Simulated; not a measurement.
Input and command of a calculation (plane waves; scalar-relativistic PAW potentials unless the input names others):

```yaml
crystal:
  lattice:
    - [0.0, 5.0118533148, 5.0118533148]
    - [5.0118533148, 0.0, 5.0118533148]
    - [5.0118533148, 5.0118533148, 0.0]
  atoms:
    - { symbol: K, position: [0.25, 0.25, 0.25] }
    - { symbol: K, position: [0.75, 0.75, 0.75] }
    - { symbol: Ti, position: [0.0, 0.0, 0.0] }
    - { symbol: Cl, position: [0.7646672461, 0.2353327539, 0.2353327539] }
    - { symbol: Cl, position: [0.2353327539, 0.7646672461, 0.2353327539] }
    - { symbol: Cl, position: [0.2353327539, 0.7646672461, 0.7646672461] }
    - { symbol: Cl, position: [0.7646672461, 0.2353327539, 0.7646672461] }
    - { symbol: Cl, position: [0.2353327539, 0.2353327539, 0.7646672461] }
    - { symbol: Cl, position: [0.7646672461, 0.7646672461, 0.2353327539] }
basis:
  ecutwfc: "33.1 Ry"
kpoints:
  mp_grid: { grid: [6, 6, 6] }
hamiltonian:
  xc: pbe
scf:
  occupations: { method: gaussian, width: 0.02 }
output:
  forces: true
  eigenvalues: true
  stress: true
relax:
  adjacent_minimum: "off"
  f_tol: 0.01
  max_steps: 80
  cell: { stress_tol: 0.05 }
```

```bash
dft run input.yaml --threads 1 --pin off --max-ram 2560MiB --backend cpu --events-out ev --progress --plain --runs-dir out
```

Abridged log:
```
Basis set: ecut = 450.34844237 eV, 5577 PW (Γ), exchange–correlation on 100×100×100 points (8 copies of the dense FFT grid, shifted against one another)
Bands: 45, of which v1, the nominal top of the filled ones, is band 36 counted from 1 (35 counted from 0)
Symmetry: 48 space group operations
k-points: 16 of 216
SCF iter   1: F=—  HF=-12068.417211 eV  |F-HF|=—  |Δ(HF+E_count)|=         —  Δρ=4.47e-4  dr2=2.56e-4  ethr=1.77e-3  ⟨swp⟩=9.1  Hψ=3466  notcnv=0
SCF iter   2: F=—  HF=-12068.417027 eV  |F-HF|=—  |Δ(HF+E_count)|=   1.84e-4  Δρ=2.39e-4  dr2=5.29e-5  ethr=3.55e-7  ⟨swp⟩=2.6  Hψ=1489  notcnv=0  defer=51
SCF iter   3: F=—  HF=-12068.417084 eV  |F-HF|=—  |Δ(HF+E_count)|=   5.68e-5  Δρ=1.17e-4  dr2=3.38e-5  ethr=7.34e-8  ⟨swp⟩=2.0  Hψ=1153  notcnv=0  defer=51
SCF iter   4: F=—  HF=-12068.417128 eV  |F-HF|=—  |Δ(HF+E_count)|=   4.44e-5  Δρ=5.41e-5  dr2=1.49e-5  ethr=4.69e-8  ⟨swp⟩=2.7  Hψ=1265  notcnv=0  defer=51
SCF iter   5: F=—  HF=-12068.417127 eV  |F-HF|=—  |Δ(HF+E_count)|=   7.82e-7  Δρ=1.59e-5  dr2=1.24e-6  ethr=2.07e-8  ⟨swp⟩=1.0  Hψ=657  notcnv=0  defer=51
SCF iter   6: F=—  HF=-12068.417128 eV  |F-HF|=—  |Δ(HF+E_count)|=   2.64e-7  Δρ=3.92e-6  dr2=1.17e-7  ethr=1.72e-9  ⟨swp⟩=2.2  Hψ=929  notcnv=0  defer=51
SCF iter   7: F=-12068.417128 eV  HF=-12068.417128 eV  |F-HF|=7.54e-9  |Δ(HF+E_count)|=   1.22e-8  Δρ=1.42e-6  dr2=1.28e-8  ethr=1.39e-10  ⟨swp⟩=11.3  Hψ=2869  notcnv=0
SCF 1 converged in 7 iterations: F = -12068.417128 eV  dr2 = 1.28e-8
relax step   1: F+E_penalty+E_count = -12068.41712762 eV  Δ(F+E_penalty+E_count) = +0.000e0 eV  max|allowed force component| = 1.010e-2 eV/Å  Δτ_max = 0.0000 Å  P = +0.033 GPa  Ω = 251.782 Å³  (7 SCF iters, dr2 threshold 1.00e-7 eV, accepted)
Crystal: 9 atoms, lattice volume = 252.442 Å³
Initial density: handed on by an earlier stage of this run
Initial wavefunctions: those handed on with the density
SCF iter   1: F=—  HF=-12068.417455 eV  |F-HF|=—  |Δ(HF+E_count)|=         —  Δρ=1.48e-4  dr2=1.42e-4  ethr=2.06e-7  ⟨swp⟩=2.0  Hψ=3281  notcnv=0
   ...
SCF iter   4: F=—  HF=-12068.417398 eV  |F-HF|=—  |Δ(HF+E_count)|=   2.43e-5  Δρ=2.04e-5  dr2=2.72e-6  ethr=3.75e-8  ⟨swp⟩=2.7  Hψ=1236  notcnv=0
SCF iter   5: F=—  HF=-12068.417313 eV  |F-HF|=—  |Δ(HF+E_count)|=   8.53e-5  Δρ=6.31e-6  dr2=9.70e-8  ethr=3.78e-9  ⟨swp⟩=3.0  Hψ=1325  notcnv=0
SCF iter   6: F=-12068.417313 eV  HF=-12068.417313 eV  |F-HF|=4.66e-9  |Δ(HF+E_count)|=   7.88e-8  Δρ=1.24e-6  dr2=3.96e-9  ethr=8.86e-12  ⟨swp⟩=3.3  Hψ=2949  notcnv=0
SCF 2 converged in 6 iterations: F = -12068.417313 eV  dr2 = 3.96e-9
relax step   2: F+E_penalty+E_count = -12068.41731313 eV  Δ(F+E_penalty+E_count) = -1.855e-4 eV  max|allowed force component| = 3.951e-3 eV/Å  Δτ_max = 0.0029 Å  P = +0.038 GPa  Ω = 252.442 Å³  energy of the carried Pulay correction = -1.361e-5 eV  (6 SCF iters, dr2 threshold 6.38e-9 eV, accepted)
Initial wavefunctions: pseudopotential atomic-orbital guess (no wavefunctions were taken with the density)
SCF iter   1: F=—  HF=-12068.417410 eV  |F-HF|=—  |Δ(HF+E_count)|=         —  Δρ=9.04e-6  dr2=8.58e-9  ethr=7.28e-8  ⟨swp⟩=3.8  Hψ=5344  notcnv=0
SCF iter   2: F=—  HF=-12068.417321 eV  |F-HF|=—  |Δ(HF+E_count)|=   8.88e-5  Δρ=4.55e-6  dr2=2.79e-9  ethr=1.19e-11  ⟨swp⟩=2.8  Hψ=1390  notcnv=0
SCF iter   3: F=—  HF=-12068.417324 eV  |F-HF|=—  |Δ(HF+E_count)|=   2.40e-6  Δρ=1.57e-6  dr2=2.76e-9  ethr=3.88e-12  ⟨swp⟩=2.0  Hψ=1250  notcnv=0
SCF iter   4: F=—  HF=-12068.417324 eV  |F-HF|=—  |Δ(HF+E_count)|=   2.43e-7  Δρ=1.68e-7  dr2=1.80e-10  ethr=3.84e-12  ⟨swp⟩=2.4  Hψ=1054  notcnv=0
SCF iter   5: F=-12068.417324 eV  HF=-12068.417324 eV  |F-HF|=4.66e-9  |Δ(HF+E_count)|=   4.27e-9  Δρ=1.99e-7  dr2=3.21e-11  ethr=1.00e-12  ⟨swp⟩=5.7  Hψ=2503  notcnv=0
SCF 3 converged in 5 iterations: F = -12068.417324 eV  dr2 = 3.21e-11
SCF converged after 5 iterations
Free energy (F): -12068.417324 eV
Harris-Foulkes:  -12068.417324 eV  (|F-HF|=4.66e-9)
Internal energy: -12068.417324 eV  (E = F + TS)
E sigma→0 (E₀):  -12068.417324 eV
Fermi energy:    2.789852 eV
--- Forces (eV/Å), atoms counted from 1 ---
  atom   1  K      0.00000000     0.00000000     0.00000000
  atom   2  K      0.00000000     0.00000000     0.00000000
  atom   3  Ti     0.00000000     0.00000000     0.00000000
  atom   4  Cl     0.00395543     0.00000000     0.00000000
  atom   5  Cl     0.00000000     0.00395543     0.00000000
  atom   6  Cl    -0.00395543     0.00000000     0.00000000
  atom   7  Cl     0.00000000    -0.00395543     0.00000000
  atom   8  Cl     0.00000000     0.00000000     0.00395543
  atom   9  Cl     0.00000000     0.00000000    -0.00395543
--- Stress (GPa, compression-positive) ---
        0.038075       0.000000       0.000000
        0.000000       0.038075       0.000000
        0.000000       0.000000       0.038075
  P = ⅓ Tr σ = 0.0381 GPa (0.381 kbar)
--- Relaxed structure (2 steps of the walk, 2 accepted, 1 SCFs on fresh bases) ---
  F+E_penalty+E_count = -12068.41732391 eV   max|allowed force component| = 3.955e-3 eV/Å   (the final SCF, on the basis selected at the relaxed cell)
  cell:  # Å, volume = 252.4422 Å³
    - [0.0, 5.01622836, 5.01622836]
    - [5.01622836, 0.0, 5.01622836]
    - [5.01622836, 5.01622836, 0.0]
  atoms:
    - { symbol: K, position: [0.25, 0.25, 0.25] }
    - { symbol: K, position: [0.74999999, 0.74999999, 0.74999999] }
    - { symbol: Ti, position: [0.0, 0.0, 0.0] }
    - { symbol: Cl, position: [0.76495450, 0.23504549, 0.23504549] }
    - { symbol: Cl, position: [0.23504549, 0.76495450, 0.23504549] }
    - { symbol: Cl, position: [0.23504549, 0.76495450, 0.76495450] }
    - { symbol: Cl, position: [0.76495450, 0.23504549, 0.76495450] }
    - { symbol: Cl, position: [0.23504549, 0.23504549, 0.76495450] }
    - { symbol: Cl, position: [0.76495450, 0.76495450, 0.23504549] }
```

Apart from outputs and empty bands, the input differs from a reference run on usual settings in basis.ecutwfc: 420 → "33.1 Ry". The reference, at the same start, ended its own course with a relaxed volume of 27.98 Å³/atom, pressure 0.03 GPa, largest force 0.010 eV/Å, gap on the mesh 2.11 eV. This run converged in 18 SCF iterations over all its steps (reference: 12) with an energy at zero smearing 0.07 meV/atom below the reference's, a relaxed volume of 28.05 Å³/atom, pressure 0.04 GPa, largest force 0.004 eV/Å, gap on the mesh 2.12 eV.

The run took 38 s on 1 thread of Arm Neoverse V2, with other jobs on the host, peak memory 0.57 GiB.